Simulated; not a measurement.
**HfC (Fm-3m): single point**

A script is to give a single point; the system is HfC (Fm-3m).

Program: an electronic-structure code through its Python package. Level of theory: DFT PBEsol, plane waves, PAW. These are calculated values, not measurements.

**What is known from experiment.**

Hafnium carbide has the rock-salt structure ($Fm\bar{3}m$), with carbon in the octahedral holes of a face-centred cubic hafnium lattice and strong Hf–C bonds of mixed covalent, ionic and metallic character. The phase tolerates many carbon vacancies and its properties shift with carbon content, so the compiled values below are not fine tests of a calculation on stoichiometric HfC.

Reference works give the cubic cell edge as $4.638$ Å [7] and $4.64$ Å [9]; a third prints $4.641$ under the unit kX [8], though the number fits ångströms. At room temperature, zero-point motion and thermal expansion together enlarge the cell by roughly 0.1–0.2% over a static lattice, which is more than these values differ among themselves. The compiled X-ray density is $12.67$ g/cm³ [12], and a handbook gives $12.7$ g/cm³ [11]. An older handbook figure of $12.2$ g/cm³ [10] is too low for the ideal crystal with this cell.

The stiffness of the Hf–C network shows in the elastic modulus, measured by nanoindentation on a hot-pressed polycrystal at room temperature as $428 \pm 32$ GPa [1]. Compiled moduli are $433$ GPa [3] and $464$ GPa [2], the latter for hard-coating material, with a Poisson ratio of $0.18$ [2]. The first lies within the measured uncertainty and the second just above it.

Compiled mean linear expansion coefficients are $6.59 \times 10^{-6}$ K⁻¹ over 0–1200 °C [13] and $6.6 \times 10^{-6}$ K⁻¹ over 20–1500 °C [14]. An older value of $5.60 \times 10^{-6}$ K⁻¹ over 20–1000 °C [9] is low beside later measurements.

For the enthalpy of formation from the elements, compilations give $-230.1$ kJ/mol [4], $-251.04$ kJ/mol at 298 K [6] and $-60.1$ kcal/mol at 298.15 K [5]. The last two nearly coincide once converted, but both may be too negative.

In X-ray photoemission from an oxygen-deficient hafnium oxide film annealed in vacuum, a C 1s component at $282$ eV is attributed to Hf–C bonds, supported by new Hf 4f doublets [15]. It belongs to a carbide surface layer, not to bulk HfC.

Sources

[1] "High-entropy high-hardness metal carbides discovered by entropy descriptors" (2018, arXiv:1811.07730)
[2] a printed reference work, on hard coating materials and their mechanical thermal properties
[3] a printed reference work, on properties of hard compounds for cemented carbide tools
[4] a printed reference work, on thermochemical data of elements and inorganic compounds
[5] a printed reference work, on standard thermochemical properties of inorganic compounds
[6] a printed reference work, on heats of formation of ceramic compounds
[7] a printed reference work, on crystal data of ultrahigh-temperature ceramics and nitrides
[8] a printed reference work, on carbide, nitride and boride phases in superalloys
[9] a printed reference work, on properties of boride, silicide and carbide ceramics
[10] a printed reference work, on composition and properties of non-oxide ceramics
[11] a printed reference work, on thermal and electrical properties of inorganic compounds
[12] a printed reference work, on densities of metal borides and carbides
[13] a printed reference work, on physical properties of refractory transition metal compounds
[14] a printed reference work, on ultra-high temperature boride and carbide ceramics properties
[15] "Hafnium carbide formation in oxygen deficient hafnium oxide thin films" (2016, arXiv:1606.08227)

This is context; the session makes no direct comparison.

## (1) Starting point

The structure is cubic, space group Fm-3m (No. 225). Conventional cell: a = 4.650 Å, b = 4.650 Å, c = 4.650 Å, α = 90.00°, β = 90.00°, γ = 90.00°. Hf (site symmetry m-3m) is surrounded by 6 C at 2.33 Å. C (site symmetry m-3m) is surrounded by 6 Hf at 2.33 Å.

No structure file is read: the coordinates are typed or built in the script.

## (2) The code

run_scf.py

```python
"""Self-consistent field of HfC at the given structure."""

import dft as az
import matplotlib.pyplot as plt
import numpy as np
from pymatgen.core import Structure

crystal = (
    az.Lattice.from_parameters(3.288047, 3.288047, 3.288047, alpha=60.0, beta=60.0, gamma=60.0)
    .atom("Hf", (0.5, 0.5, 0.5))
    .atom("C", (0.0, 0.0, 0.0))
)

# the calculation
model = (
    crystal.calculation()
    .functional("pbesol")
    .basis(21 * az.Ha)
    .kpoints(9, center="gamma")  # sampling of the Brillouin zone
    .occupations("methfessel_paxton", width=0.05)  # the run then minimises F = E - TS
    .density_of_states(method="smearing", broadening_width=0.3, nscf_kmesh_spacing=0.24)
    .band_table()
    .forces()  # minus the gradient of the free energy
)
def show(event):
    row = event["data"]
    if event["event"] == "scf_iter" and row.get("harris_foulkes_ev") is not None:
        print(f"  iteration {row['iter']:3d}  Harris-Foulkes {row['harris_foulkes_ev']:.5f} eV  residual {row['dr2_ev']:.2e}")


result = model.session().plan().execute(on_event=show)
r = result.report

for key in ("converged", "n_iterations", "n_electrons", "n_kpoints", "n_pw", "n_symmetry_ops", "free_energy_ev", "fermi_energy_ev"):
    print(f"{key:18s} {r[key]}")

dos = result.density_of_states()
energy = np.asarray(dos.energies_ev) - dos.fermi_ev
top = min(levels[-1] for levels in r["eigenvalues_ev"]) - dos.fermi_ev  # the computed bands end here
fig, ax = plt.subplots(figsize=(5, 3.2))
for spin, channel in enumerate(dos.channels):
    ax.plot(energy, (-1) ** spin * np.asarray(channel.g_bin_mean_per_ev), lw=1)
ax.axvline(0, color="k", ls=":")
ax.set(xlim=(-10, min(6, top)), xlabel="E - E_F (eV)", ylabel="states/eV", title="HfC")
fig.tight_layout()
fig.savefig("dos.png", dpi=100)
print("states below E_F:", round(float(np.interp(0.0, energy, dos.spin_summed_integrated)), 3))

# forces in eV per angstrom
forces = np.array(r["forces_ev_ang"])
norms = np.linalg.norm(forces, axis=1)
print("largest force {:.4f} eV/A on atom {}".format(norms.max(), norms.argmax()))
print(np.array2string(forces, precision=4, suppress_small=True))

gap = None if "band_edges_ev" not in r else r["band_edges_ev"][1] - r["band_edges_ev"][0]
print("gap on the k mesh:", "withheld (metal, or smearing too wide to tell)" if gap is None else f"{gap:.3f} eV")
print("lowest empty less highest filled band, by band count:", round(r["gap_by_band_count_ev"], 3), "eV")

final = Structure(result.lattice.cell_ang, [s.symbol for s in result.lattice.sites], [s.position_frac for s in result.lattice.sites])
print(final.to(fmt="poscar"))

print("energy terms (eV)")
for term, value in r["components"].items():
    if abs(value) > 1e-9:
        print(f"  {term:26s} {value:16.5f}")
```

## (3) The run

Command:

```console
$ python run_scf.py
```

The log of the run:

```text
  iteration   1  Harris-Foulkes -15846.69849 eV  residual 2.57e-02
  iteration   2  Harris-Foulkes -15846.69248 eV  residual 2.30e-03
  iteration   3  Harris-Foulkes -15846.69200 eV  residual 5.12e-05
  iteration   4  Harris-Foulkes -15846.69192 eV  residual 1.54e-05
  iteration   5  Harris-Foulkes -15846.69192 eV  residual 2.84e-07
  iteration   6  Harris-Foulkes -15846.69192 eV  residual 1.02e-08
converged          True
n_iterations       6
n_electrons        30.0
n_kpoints          35
n_pw               749
n_symmetry_ops     48
free_energy_ev     -15846.69191795018
fermi_energy_ev    19.89704680091956
states below E_F: 30.015
largest force 0.0000 eV/A on atom 0
[[-0. -0. -0.]
 [ 0. -0. -0.]]
gap on the k mesh: withheld (metal, or smearing too wide to tell)
lowest empty less highest filled band, by band count: -1.403 eV
Hf1 C1
1.0
   3.2880470000000002    0.0000000000000000    0.0000000000000000
   1.6440235000000005    2.8475322308372122    0.0000000000000000
   1.6440235000000005    0.9491774102790708    2.6846791334296669
Hf C
1 1
direct
   0.5000000000000000    0.5000000000000000    0.5000000000000000 Hf
   0.0000000000000000    0.0000000000000000    0.0000000000000000 C

energy terms (eV)
  e_band                            108.15622
  e_kinetic                         510.82156
  e_local                         -4993.41936
  e_nonlocal                      -1211.02525
  e_hartree                        2357.67018
  e_xc                             -346.03472
  e_vxc                            -326.21858
  e_paw                           -6902.53664
  e_vpaw                           1412.64860
  e_augmentation_tail                 0.00000
  e_ewald                         -5263.43972
  e_core_change                       1.27219
  e_smearing                         -0.00016
```

Run time: 3.7 s. Hardware: 1 thread of Arm Neoverse V2, shared host; peak memory 0.42 GiB.

Lines on the test bed's own set-up are left out of the output.

## (4) The run's own record

The report of the run holds:

```
                                                                  item         value
                                                     SCF cycles in all             6
                                                       k-points solved            35
                                                           plane waves           749
                                                                 bands            19
                                                     valence electrons            30
                                                      free energy (eV)  -15846.69192
                                                      Fermi level (eV)        19.897
lowest empty less highest filled level on the mesh, by band count (eV)        -1.403
```

## (5) Again, from the shell

The engine's input of that run, saved to a file, gives the whole log.

input.yaml

```yaml
crystal:
  lattice: { a: 3.288047, b: 3.288047, c: 3.288047, alpha: 60.0, beta: 60.0, gamma: 60.0 }
  atoms:
    - { symbol: Hf, position: [0.5, 0.5, 0.5] }
    - { symbol: C, position: [0.0, 0.0, 0.0] }
basis:
  ecutwfc: 571.4391111657
kpoints:
  mp_grid: { grid: [9, 9, 9], shift: [0.0, 0.0, 0.0] }
hamiltonian:
  xc: pbesol
scf:
  occupations: { method: methfessel_paxton, width: 0.05 }
output:
  dos:
    method: { smearing: { sigma: 0.3 } }
    nscf_kmesh: { kspacing: 0.24 }
  forces: true
  eigenvalues: true
```

Command:

```console
$ dft run input.yaml --threads 1 --pin off --max-ram 3072MiB --backend cpu --events-out ev --progress --plain --runs-dir out
```

The log of the run, shortened:

```text
Warning: RAYON_NUM_THREADS=1 ignored (pool sized by the plan → 1); use --threads N
[...]
Pseudopotentials: kind: paw
Pseudopotential: Hf, paw, valence charge 26, recommended cutoff 420 eV (normal), Hf.paw
Pseudopotential: C, paw, valence charge 4, recommended cutoff 420 eV (normal), C.paw
Functional definition: PBEsol
[...]
Crystal: 2 atoms, lattice volume = 25.136 Å³
Basis set: ecut = 571.4391111657 eV, 749 PW (Γ), exchange–correlation on 54×54×54 points (8 copies of the dense FFT grid, shifted against one another)
Bands: 19, of which v1, the nominal top of the filled ones, is band 15 counted from 1 (14 counted from 0)
Symmetry: 48 space group operations
Space group: Fm-3m (ITA 225), of the structure as read, at distance tolerance 2.9e-5 Å
k-points: 35 of 729
[...]
SCF iter   1: F=—  HF=-15846.698485 eV  |F-HF|=—  |Δ(HF+E_count)|=         —  Δρ=9.04e-3  dr2=2.57e-2  ethr=1.77e-3  ⟨swp⟩=4.3  Hψ=2621  notcnv=0
[...]
SCF iter   6: F=-15846.691918 eV  HF=-15846.691918 eV  |F-HF|=1.38e-8  |Δ(HF+E_count)|=   3.82e-7  S|Δr|=    0.00e0  Δρ=7.87e-6  dr2=1.02e-8  ethr=3.33e-10  ⟨swp⟩=6.0  Hψ=3080  notcnv=0
[...]
NSCF: frozen V_eff on 47 k-points
SCF converged after 6 iterations
Stability not checked: this state was not tested for a lower state beside it, because cold or Methfessel-Paxton smearing, or corrected tetrahedra, fill the levels in a way that the test cannot read (fill_not_monotonic; see scf.lower_state_search)
Free energy (F): -15846.691918 eV
[...]
E sigma→0 (E₀):  -15846.691877 eV
Entropy (-TS):   -0.000164 eV (-0.082 meV/atom)
Fermi energy:    19.897047 eV
[...]
--- Forces (eV/Å), atoms counted from 1 ---
  atom   1  Hf     0.00000000    -0.00000000    -0.00000000
  atom   2  C      0.00000000     0.00000000     0.00000000
[...]
--- Band table (eV; the first three rows and the last of 35) ---
  k-point 0: bands = ["-41.0952", "-9.5531", "-9.5531", "-9.5531", "7.6697", "8.9214", "8.9306", "8.9306", "8.9306", "9.0119", "9.0119", "9.0119", "21.0471", "21.0471", "21.0471", "21.2902", "21.2902", "21.2902", "23.3077"]
[...]
```

Run time: 2.1 s. Hardware: 1 thread of Arm Neoverse V2, shared host; peak memory 0.3 GiB.

Script and command line differ by 0.000 meV in the energy.

## (6) What came out

| quantity | value |
| --- | --- |
| free energy | -15846.6919 eV (-7923.3460 eV/atom) |
| gap on the mesh | none |
| largest force | 0.000 eV/Å |

**Reading.** Filled and empty levels meet on the mesh: no gap at this level. All forces vanish by symmetry. Caveats:
- The energy terms are those on the plane-wave grid, with the one-centre PAW part apart; e_band, e_vxc and e_vpaw aren't summands of the total.
- The count of states below the Fermi level is interpolated on the energy grid.
- The mesh is modest for a metal, so energies can be off by several to tens of meV an atom and pressures by half a GPa or more; differences at equal mesh fare better.
- Only differences from the Fermi energy are physical; the zero of the scale is a convention.
- Gaps and levels are Kohn-Sham values on a finite set of k-points, without spin-orbit coupling.
- The computed bands are complete only to about 3.4 eV above the Fermi level; beyond that the density of states is undercounted.
